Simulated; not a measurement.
**BaS (rocksalt structure)**

**What was measured.** A cell as deposited of cubic BaS (space group Fm-3m), temperature not stated, from the Crystallography Open Database (1963), has a = 6.388 Å and 32.58 Å³/atom.

A printed reference work, monograph, original work of 1988 reports, for a bulk crystal of BaS at 2 K: band gap 3.806 eV (indirect).

The results are compared with them further down.

Method: PBE, scalar-relativistic; no spin polarisation; PAW, 420 eV, Γ-centred 10×10×10 mesh, 0.05 eV Gaussian smearing. The datasets are the program's generated set soft_2.

```cif
data_structure
_symmetry_space_group_name_H-M 'P 1'
_symmetry_Int_Tables_number 1
_cell_length_a 4.5456
_cell_length_b 4.5456
_cell_length_c 4.5456
_cell_angle_alpha 60.000
_cell_angle_beta 60.000
_cell_angle_gamma 60.000
_cell_volume 66.41
loop_
_atom_site_label
_atom_site_type_symbol
_atom_site_fract_x
_atom_site_fract_y
_atom_site_fract_z
_atom_site_occupancy
Ba1 Ba 0.50000 0.50000 0.50000 1
S1 S 0.00000 0.00000 0.00000 1
```

The start was a prototype's sites filled with these elements; the Crystallography Open Database holds the compound in this structure.

The geometry was relaxed with PBE and stays fixed; the gap of the first row includes a band path, the others are on their meshes. A negative pressure means that the level wants a smaller cell.

```json
{"level": "PBE", "k-mesh": "10×10×10", "gap (eV)": "2.23", "P (GPa)": "0.0", "rough cost (core-min)": "–"}
{"level": "PBE with spin–orbit coupling", "k-mesh": "10×10×10", "gap (eV)": "2.19", "P (GPa)": "0.0", "rough cost (core-min)": "0.6"}
```

Q: One more run on this cell gave a gap of 3.14 eV, a pressure of -0.4 GPa. Which level was it?
A. HSE06 (6×6×6)
B. LDA (10×10×10)
C. r²SCAN (10×10×10, 500 eV)
D. PBEsol (10×10×10)

A: A.

Q: One more run on this cell gave a gap of 2.04 eV, a pressure of -3.2 GPa. Which level was it?
A. PBEsol (10×10×10)
B. r²SCAN (10×10×10, 500 eV)
C. LDA (10×10×10)
D. HSE06 (6×6×6)

A: C.

The levels offered and not asked for:
```
 level            k-mesh  gap (eV)  P (GPa)  rough cost (core-min)
PBEsol          10×10×10      2.11     -1.9                    0.1
r²SCAN  10×10×10, 500 eV      2.58     -0.1                   0.27
```

**Reading the ladder.**

To first order a pressure P at this geometry moves the equilibrium volume by ΔV/V ≈ P/B0, with B0 = 42 GPa from PBE's equation of state: PBEsol −1.91/41.7 = −4.6 %, about 31.7 Å³/atom; LDA −3.19/41.7 = −7.6 %, about 30.7 Å³/atom; HSE06 −0.41/41.7 = −1.0 %, about 32.9 Å³/atom (from 33.21). These are estimates, not relaxations, and those over 6 % overshoot where the cell shrinks, since it stiffens.

The database's cell has 32.58 Å³/atom; among these estimates HSE06 comes closest.

The pressures rise from LDA over PBEsol to PBE. The gradient terms favour an uneven density and so weaken the binding; PBEsol's are smaller than PBE's, and LDA has none.

HSE06 widens the gap from 2.23 to 3.14 eV (meshes differ): its quarter of short-range exact exchange removes part of the self-interaction that holds occupied states too high in PBE.

**Against experiment.** PBE gives 6.428 Å and 33.21 Å³/atom, +1.9 % in volume (+0.6 % in length) from the database's cell. PBE usually overestimates volumes by a few per cent. The static lattice also lacks zero-point motion and thermal expansion, roughly 0.9 to 2.2 % in volume at 300 K (room temperature assumed) by Grüneisen's rule, γ·3k_BT/(B0·V0) with γ of 1 to 2.5, so its own overestimate is larger than the figure. A measured gap of BaS is 3.806 eV (indirect; 2 K; a printed reference work, monograph, original work of 1988); the calculated 2.23 eV misses it by -1.57 eV. Kohn–Sham gaps of semilocal functionals mostly fall below measured ones. Spin–orbit coupling is left out here. Temperature and excitons aren't in the calculation.

Semilocal functionals underestimate band gaps, commonly by a third or more.

The hybrid's mesh is coarser. The hybrid's pressure is less tightly converged. Pressures are a third of the stress tensor's trace; costs are rough, on shared cores (Arm Neoverse N1).
